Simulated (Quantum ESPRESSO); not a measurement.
# NiTe2 (Melonite) (P-3m1) in Quantum ESPRESSO: a series of runs, part 2 of 2

Quantum ESPRESSO 7.5. Earlier steps stand in the parts before.

## Step 5: Overview

| task | level | potentials or basis | form of the LDA correlation | gap on the mesh (eV) | pressure (GPa) | moment (μB) | largest force (eV/Å) |
| --- | --- | --- | --- | --- | --- | --- | --- |
| band structure | PBEsol | GBRV 1.5 PBEsol | - | none | -2.3 | 0.00 | 0.07 |
| band structure | LDA | GBRV 1.5 LDA | PZ81 | none | -4.3 | 0.00 | 0.21 |
| single point | PBEsol | GBRV 1.5 PBEsol | - | none | -2.3 | 0.00 | 0.07 |

Alike in all rows: spin collinear, ferromagnetic start; cell as given; k mesh 8 × 8 × 5; cutoff (eV) 612; smearing fermi-dirac 0.05 eV.

Caveats: some levels on the path didn't converge (some runs); spin-orbit coupling is left out, which moves the levels of the heavy elements (some runs).

Total energies depend on the potentials used, so only differences within one code and one set of settings carry meaning.

Cost: the PBEsol single point behind this (3 atoms in its input) needed 2.7 min of wall time on 2 MPI ranks of Intel Xeon at 2.5 GHz (Skylake/Cascade Lake). The host was shared with other jobs, which can slow a run.
